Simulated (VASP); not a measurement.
The system is TePd.

```xyz
4
Lattice="4.1589 0.0000 0.0000 -2.0794 3.6017 0.0000 0.0000 0.0000 5.6117" Properties=species:S:1:pos:R:3 pbc="T T T"
Te    0.0000    2.4011    1.4029
Te    2.0794    1.2006    4.2088
Pd    0.0000    0.0000    0.0000
Pd    0.0000    0.0000    2.8058
```

Base run:

* Program: VASP 6.6.1
* Functional: r2SCAN
* Potentials or basis: VASP PAW PBE potentials, release 64 (Te, Pd)
* Cutoff: 520 eV
* k mesh: 12 × 12 × 7
* Occupations: methfessel-paxton, width 0.1 eV
* Spin: no spin polarisation

Its results: pressure 3.9 GPa.

The run is repeated on the same cell with these changes: functional from r2SCAN to PBE. What comes out?

Pressure 5.3 GPa.

Caveats: the PAW data sets were made with another functional, which shifts forces and pressure a little (some runs).

Cost: of two timed runs behind this (inputs of 4 atoms), the shorter needed 37 s of wall time and the longer 2.3 min, on 4 MPI ranks of Intel Xeon 6975P-C (Granite Rapids). The hosts were shared, so the times are rough.
